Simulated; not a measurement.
One run on MnRh (Pm-3m): parallel moments on spinors

All numbers below come from DFT, PBE, all-electron LAPW, scalar-relativistic.

Command: `dft run input.yaml --threads 2 --pin off --max-ram 6144MiB --backend cpu --events-out ev --progress --plain --runs-dir out`

```yaml
crystal:
  lattice:
    - [3.044, 3.044, 0.0]
    - [3.044, 0.0, 3.044]
    - [3.044, 0.0, -3.044]
  atoms:
    - { symbol: Mn, position: [0.0, 0.0, 0.0], spin: 3.5, spin_axis: [0.0, 0.0, 1.0] }
    - { symbol: Mn, position: [0.0, 0.5, 0.5], spin: 3.5, spin_axis: [0.0, 0.0, 1.0] }
    - { symbol: Rh, position: [0.5, 0.25, 0.75], spin: 0.5, spin_axis: [0.0, 0.0, 1.0] }
    - { symbol: Rh, position: [0.5, 0.75, 0.25], spin: 0.5, spin_axis: [0.0, 0.0, 1.0] }
magnetization:
  noncollinear: true
kpoints:
  mp_grid: { grid: [12, 12, 12] }
scf:
  occupations: { method: fermi_dirac, width: 0.05 }
  lower_state_search: "off"
hamiltonian:
  xc: pbe
  pseudopotentials: { kind: all_electron, lapw: { basis_error: 0.001 } }
output:
  eigenvalues: false
```

The program prints:

```
settings of this run that can trade accuracy for cost: output.eigenvalues: false. Do not mix this run's numbers with those of runs without the same settings; the input reference describes each key
LAPW: plane waves up to 8.526 Å⁻¹, error target 1.0e-3 eV per atom; small_component_spin mean_spin; Mn in spheres of 1.292 Å, 15 of its electrons in bands, Dirac shells []; Rh in spheres of 1.344 Å, 27 of its electrons in bands, Dirac shells [] (how accurate: hamiltonian.pseudopotentials.lapw.basis_error, Limitations)
Engine: dft
Pseudopotentials: kind: all_electron
Pseudopotential: Mn, LAPW, valence charge 15, lapw/all_electron/scalar/gaussian/Mn, Koelling and Harmon's equation, gaussian nucleus
Pseudopotential: Rh, LAPW, valence charge 27, lapw/all_electron/scalar/gaussian/Rh, Koelling and Harmon's equation, gaussian nucleus
Functional definition: PBE
  parameter kappa = 0.804
  parameter beta = 0.06672455060314922
  exchange = pbe_x(kappa = kappa, mu = beta*pi^2/3)
  correlation = pbe_c(beta = beta)
Crystal: 4 atoms, lattice volume = 56.411 Å³
Basis set: ecut = 276.946453620705 eV, 609 PW (Γ), exchange–correlation at level 2
Bands: 102, of which v1, the nominal top of the filled ones, is band 84 counted from 1 (83 counted from 0)
Symmetry: 96 space group operations + 96 with time reversal
Moments: of one size on atoms that these operations exchange, one fixing the others by the rotation that the starting moments gave each, and all in one plane where the starting moments lie in one or along one axis (crystal.symmetry.detect: false holds none)
k-points: 72 of 1728
Non-local potential: Mn, projectors of the file, none
Non-local potential: Rh, projectors of the file, none
Initial density: superposition of atomic densities (chi_scale 0.1, normalization cell)
Starting moments: Σ|m| = 8 μB on 4 of 4 sites
Initial wavefunctions: plane waves of lowest kinetic energy (no species holds an atomic orbital)
Functional: x = pbe(κ = 0.804, μ = 0.2195149727645171), c = pbe(β = 0.06672455060314922)
iter 1 solved again at ethr=1.11e-2 eV; its pass at ethr=1.00e-1 eV (dr2=9.34e0 eV) is discarded
SCF iter   1: F=—  HF=-323434.020382 eV  |F-HF|=—  |Δ(HF+E_count)|=         —  Δρ=1.01e-1  dr2=9.34e0  dr2_m=6.04e-2  ethr=1.11e-2  |M|=7.10e0 ∫|m|=7.12e0 μB  β_m=0.30  ⟨swp⟩=2.0  Hψ=49033  notcnv=0
preconditioner: auto → Kerker (q_TF=auto, 2.915 Å⁻¹)  [metal: Δε(μ)=0.003 eV  Ē_g=5.417 eV  σ=0.050 eV  W_gap=0.01  n_scr=14 (ndim 8)  ℏωp=28.0 eV  f_vac=0.000  D(μ)=5.85/eV (n_scr^D=64)]
spin=Noncollinear: Kerker preconditioning applied to the charge; magnetization (m_x, m_y, m_z) channels mix plain (no charge-response kernel on spin).
SCF iter   2: F=—  HF=-323436.691672 eV  |F-HF|=—  |Δ(HF+E_count)|=    2.67e0  Δρ=1.18e-1  dr2=1.34e1  dr2_m=7.98e-2  ethr=1.11e-2  |M|=6.63e0 ∫|m|=6.65e0 μB  β_m=0.30  ⟨swp⟩=2.2  Hψ=21398  notcnv=0
iter 3 solved again at ethr=3.90e-5 eV; its pass at ethr=1.11e-2 eV (dr2=3.28e-2 eV) is discarded
SCF iter   3: F=—  HF=-323431.318837 eV  |F-HF|=—  |Δ(HF+E_count)|=    5.37e0  Δρ=2.10e-2  dr2=3.28e-2  dr2_m=5.68e-2  ethr=3.90e-5  |M|=8.05e0 ∫|m|=8.09e0 μB  β_m=1.00  ⟨swp⟩=2.0  Hψ=36855  notcnv=0
[...]
the basis was enlarged: its passes take 8.7 MiB over the memory plan, 2 of 2 planned eigensolver slots
[...]
SCF iter   6: F=—  HF=-323431.535375 eV  |F-HF|=—  |Δ(HF+E_count)|=   1.76e-4  Δρ=3.98e-3  dr2=1.39e-2  dr2_m=1.51e-4  ethr=1.06e-5  |M|=8.18e0 ∫|m|=8.31e0 μB  β_m=0.24  ⟨swp⟩=2.0  Hψ=21596  notcnv=0
SCF iter   7: F=—  HF=-323431.531490 eV  |F-HF|=—  |Δ(HF+E_count)|=   3.88e-3  Δρ=2.01e-3  dr2=2.10e-3  dr2_m=1.64e-4  ethr=1.06e-5  |M|=8.18e0 ∫|m|=8.31e0 μB  β_m=0.15  ⟨swp⟩=2.0  Hψ=20355  notcnv=0
SCF iter   8: F=—  HF=-323431.531685 eV  |F-HF|=—  |Δ(HF+E_count)|=   1.95e-4  Δρ=1.77e-3  dr2=1.65e-3  dr2_m=1.10e-4  ethr=2.50e-6  |M|=8.18e0 ∫|m|=8.31e0 μB  β_m=0.30  ⟨swp⟩=2.0  Hψ=21614  notcnv=0
SCF iter   9: F=—  HF=-323431.532215 eV  |F-HF|=—  |Δ(HF+E_count)|=   5.30e-4  Δρ=1.10e-3  dr2=6.74e-4  dr2_m=2.44e-5  ethr=1.97e-6  |M|=8.18e0 ∫|m|=8.32e0 μB  β_m=0.55  ⟨swp⟩=2.0  Hψ=21047  notcnv=0
SCF iter  10: F=—  HF=-323431.532379 eV  |F-HF|=—  |Δ(HF+E_count)|=   1.64e-4  Δρ=2.04e-4  dr2=2.57e-5  dr2_m=5.07e-8  ethr=8.03e-7  |M|=8.18e0 ∫|m|=8.32e0 μB  β_m=0.77  ⟨swp⟩=2.0  Hψ=21611  notcnv=0
SCF iter  11: F=—  HF=-323431.532381 eV  |F-HF|=—  |Δ(HF+E_count)|=   1.77e-6  Δρ=5.49e-5  dr2=1.67e-6  dr2_m=2.09e-8  ethr=3.06e-8  |M|=8.18e0 ∫|m|=8.32e0 μB  β_m=0.86  ⟨swp⟩=2.0  Hψ=21614  notcnv=0
SCF iter  12: F=—  HF=-323431.532381 eV  |F-HF|=—  |Δ(HF+E_count)|=   4.37e-7  Δρ=1.27e-5  dr2=1.64e-7  dr2_m=5.74e-10  ethr=1.99e-9  |M|=8.18e0 ∫|m|=8.32e0 μB  β_m=0.88  ⟨swp⟩=2.0  Hψ=21614  notcnv=0
SCF iter  13: F=-323431.532381 eV  HF=-323431.532381 eV  |F-HF|=1.28e-9  |Δ(HF+E_count)|=   3.67e-9  Δρ=3.64e-6  dr2=8.86e-9  dr2_m=8.86e-11  ethr=1.95e-10  |M|=8.18e0 ∫|m|=8.32e0 μB  ⟨swp⟩=2.0  Hψ=21614  notcnv=0
SCF 1 converged in 13 iterations: F = -323431.532381 eV  dr2 = 8.86e-9
SCF converged after 13 iterations
Stability not checked: this state was not tested for a lower state beside it, because this non-collinear magnet's GGA is evaluated by the locally collinear projection, under which the energy is not smooth in the magnetisation (locally_collinear_gga; see scf.lower_state_search)
Magnetization: |M| = 8.1798 μB,  M = (-0.0000, -0.0000, +8.1798) μB
Absolute magnetization: 8.3223 μB (∫|m|)
Moment direction: held on its axis by an average over the rotations of spin about it
  site 0: m = (-0.0000, -0.0000, +3.5375) μB, |m| = 3.5375 μB  (R = 1.29 Å)
  site 1: m = (-0.0000, -0.0000, +3.5375) μB, |m| = 3.5375 μB  (R = 1.29 Å)
  site 2: m = (-0.0000, -0.0000, +0.5311) μB, |m| = 0.5311 μB  (R = 1.34 Å)
  site 3: m = (-0.0000, -0.0000, +0.5311) μB, |m| = 0.5311 μB  (R = 1.34 Å)
Free energy (F): -323431.532381 eV
Harris-Foulkes:  -323431.532381 eV  (|F-HF|=1.28e-9)
Internal energy: -323431.507570 eV  (E = F + TS)
E sigma→0 (E₀):  -323431.519976 eV
Entropy (-TS):   -0.024810 eV (-6.203 meV/atom)
Fermi energy:    19.520070 eV
--- Per-component energies (eV) ---
  E_band       = -6126.912071
  E_kinetic    = 335095.006197
  E_xc         = -10410.725255
  E_electrostatic = -648115.788512  (all electrons and nuclei)
  E_smearing   = -0.024810  (= −TS)
  E_closure    = 0.000000  (closes the sum)
  E_atoms      = -323397.525812  (free atoms, spherical and without spin; not in F)
  Σ components = -323431.532381   (vs F -323431.532381, Δ=0.00e0)
  Basis errors (estimates in eV, not in F): energy 3.0e-4 per atom: plane waves 2.3e-4 (1.2e-4 summed), levels above the bands 1.4e-68, relativity 3.7e-8, radial functions 6.4e-5, core shells 3.1e-7; eigenvalues (radial functions only) 1.3e-6; not estimated: angular momenta, meshes, grids; target (lapw.basis_error) 1.0e-3; muffin-tin radii Mn 1.292 Å, Rh 1.344 Å
settings of this run that can trade accuracy for cost: output.eigenvalues: false. Do not mix this run's numbers with those of runs without the same settings; the input reference describes each key
```

Site moments (μB): Mn1 (0.00, 0.00, 3.54); Mn2 (0.00, 0.00, 3.54); Rh3 (0.00, 0.00, 0.53); Rh4 (0.00, 0.00, 0.53). Cell moment 8.18 μB.

The runs typed with the search for lower states off end where their start leads. The magnetic state is the one that this cell and start allow. It needn't be the compound's measured order, which may need a larger cell or be absent.

It took 9.1 min on 2 threads of Arm Neoverse V1, with other jobs on the host, peak memory 2 GiB.
